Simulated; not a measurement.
Crystal: LaSb.

```
La Sb
1.0
     0.00000    3.24500    3.24500
     3.24500    0.00000    3.24500
     3.24500    3.24500    0.00000
La Sb
1 1
Direct
  0.00000 0.00000 0.00000
  0.50000 0.50000 0.50000
```

| Quantity | Value |
| --- | --- |
| Program | unnamed code |
| Task | relaxation of cell and atoms |
| Functional | PBEsol |
| Dispersion | D3(BJ) |
| Potentials or basis | built-in PAW |
| Cutoff | 420 eV (not typed: the program's choice for these potentials) |
| k mesh | 7 × 7 × 7 |
| Occupations | fermi-dirac, width 0.05 eV |
| Spin | no spin polarisation |

At the start: volume 34.17 Å³/atom.

Problem. How do energy, volume and symmetry change on relaxing?

Solution. It ends after 5 steps and the volume is 32.25 Å³/atom (-5.6 %); space group Fm-3m (No. 225, to 0.05 Å).

The path:
```tsv
step	energy change (eV)	largest force (eV/Å)	volume (Å³)
1	0.0000	0.0000	68.34
2	-0.0202	0.0000	61.94
3	-0.0409	0.0000	64.72
4	-0.0410	0.0000	64.50
5	-0.0406	0.0000	64.50
```

Final structure:
```cif
data_structure
_symmetry_space_group_name_H-M 'P 1'
_symmetry_Int_Tables_number 1
_cell_length_a 4.5016
_cell_length_b 4.5016
_cell_length_c 4.5016
_cell_angle_alpha 60.000
_cell_angle_beta 60.000
_cell_angle_gamma 60.000
_cell_volume 64.50
loop_
_atom_site_label
_atom_site_type_symbol
_atom_site_fract_x
_atom_site_fract_y
_atom_site_fract_z
_atom_site_occupancy
La1 La 0.00000 0.00000 0.00000 1
Sb1 Sb 0.50000 0.50000 0.50000 1
```

Caveat: the plane-wave basis is chosen anew once the cell has moved, so the energies of steps on either side of that aren't comparable; pairwise dispersion overbinds metals, which lowers pressure and volume; the PAW data sets come from PBE, with cores solved anew for the run's functional, which leaves a small shift of forces and pressure.

The PBEsol+D3(BJ) cell relaxation behind this (2 atoms in its input) took 2.5 s of wall time on 2 threads of Intel Xeon 6975P-C (Granite Rapids), with a peak memory of 0.43 GiB. The command was `dft run input.yaml --threads 2 --pin off --max-ram 5632MiB --backend cpu --events-out ev --progress --plain --runs-dir out`. The host was shared with other jobs. The program was a development build.
